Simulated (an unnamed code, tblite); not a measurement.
HgI: GFN2-xTB, run from Python

These are simulated results from tblite 0.8.0, not measurements. The cell began as a measured structure and was relaxed with r2SCAN+rVV10 in plane waves (unnamed code). All runs are without spin polarisation.

It is tetragonal, I4/mmm (No. 139); conventional cell a = 4.890 Å, c = 11.753 Å, 35.13 Å³ an atom. Around Hg lie 1 Hg at 2.61 Å and 1 I at 2.77 Å; around I lie 1 Hg at 2.77 Å.

tblite solves periodic systems at the zone centre alone, so the script builds a cluster of 2×2×1 conventional cells (32 atoms), which folds in a coarse mesh of k points.

Input script:

```python
import json
from ase import Atoms
from ase.build import make_supercell
from ase.units import Bohr, GPa, Hartree
from tblite.interface import Calculator

atoms = Atoms(['Hg', 'Hg', 'I', 'I'],
              cell=[[-2.44504418, 2.44504418, 5.87635627], [2.44504418, -2.44504418, 5.87635627], [2.44504418, 2.44504418, -5.87635627]],
              scaled_positions=[[0.111149856, 0.111149856, 0.0], [0.888850144, 0.888850144, 0.0], [0.346694707, 0.346694707, 0.0], [0.653305293, 0.653305293, 0.0]],
              pbc=True)
cluster = make_supercell(atoms, [[0, 2, 2], [2, 0, 2], [1, 1, 0]])
calc = Calculator('GFN2-xTB', cluster.numbers, cluster.positions / Bohr, lattice=cluster.cell[:] / Bohr, periodic=cluster.pbc)
calc.set('temperature', 0.02 / Hartree)
calc.set('max-iter', 150)
res = calc.singlepoint()
levels = res.get('orbital-energies') * Hartree
nv = round(res.get('orbital-occupations').sum() / 2)
cells = len(cluster) // len(atoms)
out = {'energy_per_cell': res.get('energy') * Hartree / cells, 'homo': levels[nv - 1], 'lumo': levels[nv],
       'stress': (-res.get('virial') * Hartree / cluster.get_volume() / GPa).tolist(), 'charges': res.get('charges')[:len(atoms)].tolist(), 'electrons': 2 * nv / cells}
json.dump(out, open('results.json', 'w'))
for key, value in out.items():
    print(key, value)
```

Command: `python run.py`.

The log:

```
------------------------------------------------------------
  cycle        total energy    energy error   density error
------------------------------------------------------------
      1     -74.48783919428  -7.4596343E+01   4.7704216E-01
      2     -75.08896507049  -6.0112588E-01   2.2878969E-01
      3     -75.14917176126  -6.0206691E-02   7.5639364E-02
      4     -75.15270814641  -3.5363852E-03   3.8814848E-02
      5     -75.15453615987  -1.8280135E-03   2.8906631E-02
      6     -75.15468873982  -1.5257995E-04   1.2388603E-02
      7     -75.15491689267  -2.2815285E-04   1.0503314E-02
      8     -75.15493904064  -2.2147966E-05   6.7970628E-03
      9     -75.15494944954  -1.0408900E-05   5.0170810E-04
     10     -75.15494961710  -1.6756364E-07   5.4326959E-05
     11     -75.15494963204  -1.4938436E-08   5.1455376E-05
     12     -75.15494963307  -1.0275016E-09   9.0684348E-06
------------------------------------------------------------

energy_per_cell -255.63379326341442
homo -9.056668441056662
lumo -6.538465839027988
stress [[5.179284186545853, 1.9302825864293416e-06, 5.822367588449522e-15], [1.930282586370447e-06, 5.179284186545714, 1.5304478026601516e-14], [5.853009386065902e-15, 1.5302819804762576e-14, 6.19352063998989]]
charges [0.21053681236747906, 0.21053681236498478, -0.21055055807223486, -0.21055055808103648]
electrons 18.0
```

The cycle table is in hartree for the whole cluster, and the lines after it are in eV (the energy for one cell). The printed stress is in GPa and positive in compression, and the pressure is its mean diagonal.

GFN2-xTB gives a gap of 2.52 eV. On the same cell, plane-wave PBE (unnamed code, 8×8×8 k points and the special points) gives a gap of 1.39 eV and r2SCAN a gap of 1.71 eV; on shared hosts these took about 18 and 47 core-seconds on the 4-atom cell. Spin-orbit coupling, left out in all these runs, can cut or reorder the gap by tenths of an eV, up to about 1 eV with Pb or Bi. xTB was fitted to molecules, so gaps, charges and pressures of solids can be far off, and the gap also depends on the size of the cluster.

The same script was run on cells scaled at fixed shape and fractional coordinates:

```tsv
volume (Å³/atom)	energy (meV/atom)	pressure (GPa, positive in compression)	gap (eV)
30.91	218.7	12.03	2.89
33.02	89.1	8.14	2.69
35.13	0.0	5.52	2.52
37.24	-58.9	3.53	2.35
39.35	-95.3	1.96	2.20
```

The minimum lies beyond the largest of these volumes.

xTB was fitted mostly to molecules, and a small cluster samples few k points, so gaps, pressures and kinks along a curve can be far from a solid's.

Spin-orbit coupling is left out; in compounds of Pb, Bi, Tl or Hg it can lower a gap by up to about 1 eV, split its edges or invert the bands.
